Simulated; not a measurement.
# CoO: the effect of functional

CoO:

```
Co O
1.0
     1.49537    0.86335    2.42355
    -1.49537    0.86335    2.42355
     0.00000   -1.72670    2.42355
Co O
1 1
Direct
  0.00000 0.00000 0.00000
  0.50000 0.50000 0.50000
```

The cell is a database's computed one.

The cell isn't the ideal one: volume scaled by 0.98.

Alike in all runs:

| Item | Value |
| --- | --- |
| Program | unnamed code |
| Task | single point |
| Potentials or basis | all-electron LAPW, scalar-relativistic |
| Cutoff | 368 eV (chosen from the basis error) |
| Basis error allowed | 0.001 eV/atom |
| k mesh | 11 × 11 × 11 |
| Occupations | fermi-dirac, width 0.05 eV |
| Spin | collinear spin, ferromagnetic start |
| Starting moments | [2.0, 0.0] μB |

```csv
functional,gap on the mesh (eV),pressure (GPa),moment (μB)
LDA,?,?,?
PBEsol,none,-6.0,2.89
r2SCAN,0.39,4.5,3.00
```

Problem. What does the run with functional LDA give?

Solution. gap on the mesh none; pressure -15.2 GPa; moment 2.79 μB.

Caveats: a cell with one magnetic atom can't hold antiferromagnetic order, which such compounds often take; semilocal functionals often make such compounds metallic where correlation or magnetic order opens a gap, which also shifts bond lengths (some runs); an odd mesh through Γ misses points on the zone boundary, where band edges often lie (some runs).

A gap of «none» marks a metal or a gap under the smearing width.

Wall-clock times with 2 atoms in the input: LDA single point, 38 s; PBEsol single point, 45 s; r2SCAN single point, 70 s. They ran on 2 threads of AMD EPYC 7R43 (Zen 3). Launch command: `dft run input.yaml --threads 2 --pin off --max-ram 6144MiB --backend cpu --events-out ev --progress --plain --runs-dir out`. This isn't a like-for-like benchmark. The hosts were shared, and the program was a development build.
